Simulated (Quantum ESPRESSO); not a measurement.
# SnTe (Fm-3m) in Quantum ESPRESSO: notebook

The runs below take SnTe through single point, equation of state, band structure, with HLE16, r2SCAN.

Program: Quantum ESPRESSO 7.5. These are calculated values, not measurements. Logs are shortened: lines on timing, memory, paths and dates and some standing lists are left out, and cuts for length are marked.

**What was measured.**

From a printed reference work, textbook, for a bulk crystal of SnTe at 300 K: band gap 0.18 eV (direct).

How close the calculation comes is told below.

### 1 The crystal as given

The structure is cubic, space group Fm-3m (No. 225). The conventional cell has a = 6.302 Å, b = 6.302 Å, c = 6.302 Å, α = 90.00°, β = 90.00°, γ = 90.00°. Te (site symmetry m-3m) is surrounded by 6 Sn at 3.15 Å. Around Sn (site symmetry m-3m) lie 6 Te at 3.15 Å.

### 2 Single point, HLE16, 29.40 Å³/atom

Input file pw.in:

```
&CONTROL
  calculation = 'scf'
  prefix = 'pwscf'
  outdir = './tmp'
  pseudo_dir = './pseudo'
  tprnfor = .true.
  tstress = .true.
  disk_io = 'nowf'
/
&SYSTEM
  ibrav = 0
  nat = 2
  ntyp = 2
  ecutwfc = 80
  nbnd = 22
  input_dft = 'XC-000I-000I-545L-000I-000I-000I'
  occupations = 'smearing'
  smearing = 'fd'
  degauss = 0.00367493
/
&ELECTRONS
  conv_thr = 4d-10
  electron_maxstep = 120
  mixing_beta = 0.5
/
ATOMIC_SPECIES
Te   127.6000 Te.upf
Sn   118.7100 Sn.upf
CELL_PARAMETERS angstrom
   0.0000000000    3.0865288906    3.0865288906
   3.0865288906    0.0000000000    3.0865288906
   3.0865288906    3.0865288906    0.0000000000
ATOMIC_POSITIONS crystal
Te     0.5000000000    0.5000000000    0.5000000000
Sn     0.0000000000    0.0000000000    0.0000000000
K_POINTS automatic
7 7 7 0 0 0
```

Potentials or basis: PseudoDojo 0.4.1 SR PBE standard.

Launch:

```
$ OMP_NUM_THREADS=1 pw.x -in pw.in > pw.out
```

pw.out:

```text
This program is part of the open-source Quantum ESPRESSO suite
     for quantum simulation of materials; please cite
         "P. Giannozzi et al., J. Phys.:Condens. Matter 21 395502 (2009);
         "P. Giannozzi et al., J. Phys.:Condens. Matter 29 465901 (2017);
         "P. Giannozzi et al., J. Chem. Phys. 152 154105 (2020);
     in publications or presentations arising from this work. More details at

     IMPORTANT: XC functional enforced from input :
     Exchange-correlation= XC-000I-000I-545L-000I-000I-000I
                           (   0   0   0 545   0   0   0)
     Any further DFT definition will be discarded
     Please, verify this is what you really want

     Message from routine setup:
     using ibrav=0 with symmetry is DISCOURAGED, use correct ibrav instead

     G-vector sticks info
     --------------------
     sticks:   dense  smooth     PW     G-vecs:    dense   smooth      PW
     Sum        1507    1507    433                38421    38421    5961

     Using Slab Decomposition

     bravais-lattice index     =            0
     lattice parameter (alat)  =       8.2487  a.u.
     unit-cell volume          =     396.8603 (a.u.)^3
     number of atoms/cell      =            2
     number of atomic types    =            2
     number of electrons       =        30.00
     number of Kohn-Sham states=           22
     kinetic-energy cutoff     =      80.0000  Ry
     charge density cutoff     =     320.0000  Ry
     scf convergence threshold =      4.0E-10
     mixing beta               =       0.5000
     number of iterations used =            8  plain     mixing
     Exchange-correlation= XC-000I-000I-545L-000I-000I-000I
                           (   0   0   0 545   0   0   0)

     celldm(1)=   8.248675  celldm(2)=   0.000000  celldm(3)=   0.000000
     celldm(4)=   0.000000  celldm(5)=   0.000000  celldm(6)=   0.000000

     crystal axes: (cart. coord. in units of alat)
               a(1) = (   0.000000   0.707107   0.707107 )
               a(2) = (   0.707107   0.000000   0.707107 )
               a(3) = (   0.707107   0.707107   0.000000 )

     reciprocal axes: (cart. coord. in units 2 pi/alat)
               b(1) = ( -0.707107  0.707107  0.707107 )
               b(2) = (  0.707107 -0.707107  0.707107 )
               b(3) = (  0.707107  0.707107 -0.707107 )

     PseudoPot. # 1 for Te read from file:
     Te.upf
     Pseudo is Norm-conserving + core correction, Zval = 16.0
     Generated using ONCVPSP code by D. R. Hamann
     Using radial grid of 1294 points,  6 beta functions with:
                l(1) =   0
                l(2) =   0
                l(3) =   1
                l(4) =   1
                l(5) =   2
                l(6) =   2

     PseudoPot. # 2 for Sn read from file:
     Sn.upf
     Pseudo is Norm-conserving + core correction, Zval = 14.0
     Generated using ONCVPSP code by D. R. Hamann
     Using radial grid of 1628 points,  6 beta functions with:
                l(1) =   0
                l(2) =   0
                l(3) =   1
                l(4) =   1
                l(5) =   2
                l(6) =   2

     atomic species   valence    mass     pseudopotential
     Te               16.00   127.60000     Te( 1.00)
     Sn               14.00   118.71000     Sn( 1.00)

     48 Sym. Ops., with inversion, found

   Cartesian axes

     site n.     atom                  positions (alat units)
         1        Te     tau(   1) = (   0.7071068   0.7071068   0.7071068  )
         2        Sn     tau(   2) = (   0.0000000   0.0000000   0.0000000  )

     number of k points=    20  Fermi-Dirac smearing, width (Ry)=  0.0037
                       cart. coord. in units 2pi/alat
        k(    1) = (   0.0000000   0.0000000   0.0000000), wk =   0.0058309
        k(    2) = (   0.1010153   0.1010153  -0.1010153), wk =   0.0466472
        k(    3) = (   0.2020305   0.2020305  -0.2020305), wk =   0.0466472
        k(    4) = (   0.3030458   0.3030458  -0.3030458), wk =   0.0466472
        k(    5) = (   0.2020305  -0.0000000   0.0000000), wk =   0.0349854
        k(    6) = (   0.3030458   0.1010153  -0.1010153), wk =   0.1399417
[... 12 lines left out ...]
        k(   19) = (  -0.1010153  -0.5050763   0.7071068), wk =   0.1399417
        k(   20) = (  -0.0000000  -0.4040610   0.6060915), wk =   0.1399417

     Dense  grid:    38421 G-vectors     FFT dimensions: (  48,  48,  48)

     WARNING: libxc functional with ID  545 depends
      on external parameters: check the user_guide of
      QE if you need to modify them or to check their
      default values.

     Initial potential from superposition of free atoms

     starting charge      29.9983, renormalised to      30.0000
     Starting wfcs are   18 randomized atomic wfcs +    4 random wfcs

     Self-consistent Calculation

     iteration #  1     ecut=    80.00 Ry     beta= 0.50
     Davidson diagonalization with overlap
     ethr =  1.00E-02,  avg # of iterations =  7.2

     Threshold (ethr) on eigenvalues was too large:
     Diagonalizing with lowered threshold

     Davidson diagonalization with overlap
     ethr =  7.03E-04,  avg # of iterations =  1.2

     total energy              =    -391.13440617 Ry
     estimated scf accuracy    <       0.21784692 Ry

     iteration #  2     ecut=    80.00 Ry     beta= 0.50
     Davidson diagonalization with overlap
     ethr =  7.26E-04,  avg # of iterations =  2.5

     total energy              =    -391.15986748 Ry
     estimated scf accuracy    <       0.01053127 Ry

     iteration #  3     ecut=    80.00 Ry     beta= 0.50
     Davidson diagonalization with overlap
     ethr =  3.51E-05,  avg # of iterations =  4.9

     total energy              =    -391.16300011 Ry
     estimated scf accuracy    <       0.00056318 Ry
[... 26 lines left out ...]
     total energy              =    -391.16345504 Ry
     estimated scf accuracy    <       0.00000004 Ry

     iteration #  8     ecut=    80.00 Ry     beta= 0.50
     Davidson diagonalization with overlap
     ethr =  1.22E-10,  avg # of iterations =  3.1

     total energy              =    -391.16345515 Ry
     estimated scf accuracy    <          9.6E-09 Ry

     iteration #  9     ecut=    80.00 Ry     beta= 0.50
     Davidson diagonalization with overlap
     ethr =  3.21E-11,  avg # of iterations =  2.0

     End of self-consistent calculation

          k = 0.0000 0.0000 0.0000 (  4813 PWs)   bands (ev):

   -32.3723 -32.3723 -32.3723 -32.3715 -32.3715 -16.4578 -16.4578 -16.4578
   -16.4520 -16.4520  -4.4389   4.2754   6.5498   6.5498   6.5498  12.5531
    12.5531  12.5531  13.9351  13.9351  13.9351  15.7954

          k = 0.1010 0.1010-0.1010 (  4813 PWs)   bands (ev):

   -32.3723 -32.3723 -32.3723 -32.3714 -32.3714 -16.4575 -16.4571 -16.4571
   -16.4525 -16.4525  -4.2637   3.2575   6.5808   6.5808   7.3059  11.5989
    11.5989  11.7997  14.1305  14.3706  14.3706  17.1654

          k = 0.2020 0.2020-0.2020 (  4795 PWs)   bands (ev):

   -32.3722 -32.3721 -32.3721 -32.3713 -32.3713 -16.4570 -16.4570 -16.4569
   -16.4523 -16.4523  -3.7859   1.6760   6.6914   6.6914   8.2116  10.2819
    10.2819  10.6122  15.0163  15.5719  15.5719  19.7948

          k = 0.3030 0.3030-0.3030 (  4787 PWs)   bands (ev):

   -32.3721 -32.3720 -32.3720 -32.3711 -32.3711 -16.4580 -16.4580 -16.4565
   -16.4511 -16.4511  -3.2445   0.5048   6.8449   6.8449   8.8823   9.4465
     9.4465   9.6268  16.8195  17.4113  17.4113  19.4210

          k = 0.2020-0.0000 0.0000 (  4813 PWs)   bands (ev):

   -32.3724 -32.3722 -32.3722 -32.3715 -32.3714 -16.4582 -16.4564 -16.4564
   -16.4542 -16.4514  -4.2064   3.2261   6.1724   6.1724   7.9706  10.2130
    12.6546  12.6546  13.1630  15.0796  15.0796  16.0447

          k = 0.3030 0.1010-0.1010 (  4802 PWs)   bands (ev):

   -32.3723 -32.3720 -32.3720 -32.3714 -32.3713 -16.4581 -16.4566 -16.4554
   -16.4544 -16.4509  -3.8314   2.1503   5.9763   6.1427   7.7260  10.1562
    11.9501  12.1120  13.3001  16.1916  16.2880  17.6967

          k = 0.4041 0.2020-0.2020 (  4799 PWs)   bands (ev):

   -32.3722 -32.3719 -32.3719 -32.3713 -32.3711 -16.4587 -16.4564 -16.4560
   -16.4529 -16.4504  -3.2936   0.9440   6.0136   6.0905   7.3119  10.6190
    10.7952  11.4383  14.4331  17.8637  18.0643  19.2901

          k =-0.2020-0.4041 0.4041 (  4796 PWs)   bands (ev):

   -32.3721 -32.3720 -32.3719 -32.3712 -32.3711 -16.4586 -16.4569 -16.4557
   -16.4518 -16.4511  -3.0668   0.5117   5.5430   6.5022   7.7691   9.9099
    10.2159  11.7618  16.3231  17.0442  17.2801  19.8668

          k =-0.1010-0.3030 0.3030 (  4776 PWs)   bands (ev):

   -32.3721 -32.3720 -32.3720 -32.3713 -32.3712 -16.4573 -16.4565 -16.4563
   -16.4533 -16.4514  -3.4702   1.2308   5.3817   6.9735   8.5361   9.5738
     9.6823  12.4240  15.0703  15.5030  18.1891  18.6204

          k =-0.0000-0.2020 0.2020 (  4798 PWs)   bands (ev):

   -32.3722 -32.3722 -32.3721 -32.3714 -32.3713 -16.4572 -16.4565 -16.4563
   -16.4543 -16.4517  -3.9869   2.3959   5.7679   6.9805   8.2529  10.2100
    10.3111  12.6560  14.2909  14.5045  16.0782  16.9119

          k = 0.4041-0.0000 0.0000 (  4805 PWs)   bands (ev):

   -32.3725 -32.3717 -32.3717 -32.3715 -32.3712 -16.4593 -16.4592 -16.4531
   -16.4531 -16.4499  -3.5906   2.2336   5.4786   5.4786   6.1152  11.8894
    12.1746  13.2682  13.2682  16.7610  17.6492  17.6492

          k = 0.5051 0.1010-0.1010 (  4779 PWs)   bands (ev):

   -32.3724 -32.3717 -32.3716 -32.3715 -32.3711 -16.4609 -16.4588 -16.4525
   -16.4520 -16.4496  -3.1722   1.6304   4.7202   5.3635   5.7877  12.2337
    12.7153  12.9842  13.4810  18.4165  19.1160  19.2687

          k =-0.1010-0.5051 0.5051 (  4811 PWs)   bands (ev):

   -32.3722 -32.3717 -32.3716 -32.3714 -32.3711 -16.4605 -16.4562 -16.4533
   -16.4525 -16.4507  -2.8795   1.0169   4.0775   5.6653   6.4655  11.5122
    11.9050  13.9963  14.0570  17.4959  17.7817  20.4190

          k = 0.0000-0.4041 0.4041 (  4796 PWs)   bands (ev):

   -32.3721 -32.3719 -32.3717 -32.3713 -32.3712 -16.4588 -16.4545 -16.4545
   -16.4530 -16.4530  -3.0451   0.9431   4.2816   6.3254   7.4250  10.3194
    10.8768  13.7950  16.0673  16.2164  16.2267  18.7211

          k = 0.6061-0.0000 0.0000 (  4800 PWs)   bands (ev):

   -32.3726 -32.3717 -32.3714 -32.3714 -32.3711 -16.4632 -16.4601 -16.4504
   -16.4504 -16.4488  -2.9563   2.1299   3.7012   5.0201   5.0201  11.6350
    14.0278  14.0278  15.0541  17.7043  19.9222  20.4966

          k =-0.0000-0.6061 0.6061 (  4816 PWs)   bands (ev):

   -32.3725 -32.3717 -32.3715 -32.3714 -32.3711 -16.4627 -16.4592 -16.4507
   -16.4504 -16.4497  -2.8208   1.8301   3.3046   5.1250   5.4528  12.0622
    13.2069  13.6391  15.4371  18.9356  19.0530  19.1480

          k = 0.4041 0.2020 0.0000 (  4774 PWs)   bands (ev):

   -32.3723 -32.3719 -32.3718 -32.3714 -32.3712 -16.4583 -16.4577 -16.4547
   -16.4532 -16.4506  -3.4215   1.5448   5.0426   6.0162   7.1987  10.7192
    11.4743  12.8655  13.8721  16.9868  17.7255  18.6167

          k =-0.2020-0.4041 0.6061 (  4798 PWs)   bands (ev):

   -32.3721 -32.3720 -32.3716 -32.3714 -32.3711 -16.4591 -16.4562 -16.4546
   -16.4527 -16.4510  -2.9932   0.9277   4.7047   5.2242   7.7723   9.7989
    12.3828  13.2000  14.6473  16.5787  18.3340  19.6018

          k =-0.1010-0.5051 0.7071 (  4799 PWs)   bands (ev):

   -32.3724 -32.3717 -32.3716 -32.3714 -32.3711 -16.4613 -16.4583 -16.4526
   -16.4505 -16.4504  -2.8799   1.5157   3.8652   4.5715   6.5598  11.5466
    12.5839  14.4051  14.5183  17.4245  18.9090  20.1623

          k =-0.0000-0.4041 0.6061 (  4803 PWs)   bands (ev):

   -32.3721 -32.3718 -32.3715 -32.3714 -32.3711 -16.4601 -16.4559 -16.4541
   -16.4524 -16.4505  -2.7914   1.2121   3.7961   4.5183   7.5902  10.2220
    13.4112  14.3834  14.6288  15.8986  19.4294  19.8961

     the Fermi energy is     9.1436 ev

!    total energy              =    -391.16345516 Ry
     estimated scf accuracy    <          3.4E-10 Ry
     smearing contrib. (-TS)   =      -0.00001258 Ry
     internal energy E=F+TS    =    -391.16344258 Ry

     The total energy is F=E-TS. E is the sum of the following terms:
     one-electron contribution =    -144.08449566 Ry
     hartree contribution      =      90.92150857 Ry
     xc contribution           =    -118.50000960 Ry
     ewald contribution        =    -219.50044589 Ry

     convergence has been achieved in   9 iterations

     Forces acting on atoms (cartesian axes, Ry/au):

     atom    1 type  1   force =     0.00000000    0.00000000   -0.00000000
     atom    2 type  2   force =    -0.00000000   -0.00000000    0.00000000

     Total force =     0.000000     Total SCF correction =     0.000000

     Computing stress (Cartesian axis) and pressure

          total   stress  (Ry/bohr**3)                   (kbar)     P=      -28.76
  -0.00019551  -0.00000000  -0.00000000          -28.76       -0.00       -0.00
  -0.00000000  -0.00019551  -0.00000000           -0.00      -28.76       -0.00
  -0.00000000  -0.00000000  -0.00019551           -0.00       -0.00      -28.76

=------------------------------------------------------------------------------=
   JOB DONE.
=------------------------------------------------------------------------------=
```

It took 28 s on 1 thread of Intel Xeon at 2.60GHz (Ice Lake), shared host; peak memory 0.1 GiB.

What came out:

```yaml
Free_energy: -5322.0499 eV
Pressure: -2.9 GPa
```

Caveat: the potentials were made for another functional, which shifts forces and pressure; the potentials were made for a functional far from this one; this odd mesh misses L, where the gap lies, so gap, dielectric constants and Born charges aren't listed.

### 3 Single point, HLE16, 30.03 Å³/atom

Edit pw.in of step 2 so:

```diff
@@ -29,5 +29,5 @@
 CELL_PARAMETERS angstrom
-   0.0000000000    3.0865288906    3.0865288906
-   3.0865288906    0.0000000000    3.0865288906
-   3.0865288906    3.0865288906    0.0000000000
+   0.0000000000    3.1082657258    3.1082657258
+   3.1082657258    0.0000000000    3.1082657258
+   3.1082657258    3.1082657258    0.0000000000
 ATOMIC_POSITIONS crystal
```

Potentials or basis: PseudoDojo 0.4.1 SR PBE standard.

Launch:

```
$ OMP_NUM_THREADS=1 pw.x -in pw.in > pw.out
```

Run time: 32 s. Hardware: 1 thread of Intel Xeon at 2.60GHz (Ice Lake), shared host; peak memory 0.1 GiB.

It converged, with:

* Free energy: -5322.0247 eV
* Pressure: -3.6 GPa

Caveat: the potentials were made for another functional, which shifts forces and pressure; the potentials were made for a functional far from this one; this odd mesh misses L, where the gap lies, so gap, dielectric constants and Born charges aren't listed.

(Continued in part 2 of 2.)
